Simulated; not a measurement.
**InBi, one structure, two calculations**

Cell: a Materials Project structure (computed, not necessarily an observed phase), taken as it stands.

```
In Bi
1.0
     4.91082    0.00000    0.00000
     0.00000    4.91082    0.00000
     0.00000    0.00000    5.22228
In Bi
2 2
Cartesian
  2.4554 2.4554 0.0000
  0.0000 0.0000 0.0000
  2.4554 0.0000 1.8801
  0.0000 2.4554 3.3422
```

Sites (sets of like atoms) are named by element and the number of their first atom in this list.

First run. Computed with an electronic-structure code: DFT, PBE, plane waves and PAW, scalar-relativistic, 420 eV cutoff, Γ-centred 6×6×6 k-points, Fermi–Dirac smearing 0.02 eV.

| site | atom | V_zz (10²¹ V/m²) | η |
| --- | --- | --- | --- |
| In | 1 | -1.46 | 0.00 |
| Bi | 3 | -0.42 | 0.00 |

Second run. The same atoms and settings, except that the Fermi–Dirac smearing is 0.05 eV.

Question: What does the second run give?

Answer: 

```json
{"site": "In", "atom": "1", "V_zz": "-1.42", "η": "0.00", "change of V_zz": "+0.04"}
{"site": "Bi", "atom": "3", "V_zz": "-1.02", "η": "0.00", "change of V_zz": "-0.60"}
```

The largest change of V_zz is on Bi, from -0.42 to -1.02.

The largest force is 0.3 eV/Å, so the atoms aren't at the calculated equilibrium and relaxing them would move these values. With no gap above 0.1 eV, as in a metal, the gradients can converge slowly in k. Spin–orbit coupling is left out, which by the program's warning shifts gradients at and beside heavy atoms such as Bi by some per cent, and by up to a factor of two.

Two timed runs behind this (inputs of 4 atoms) needed 6.9 s of wall time each, on one thread of Intel Xeon 6975P-C (Granite Rapids). Launch command: `dft run input.yaml --threads 1 --pin off --max-ram 3072MiB --backend cpu --events-out ev --progress --plain --runs-dir out`. The hosts were shared with other jobs. The program was a development build.
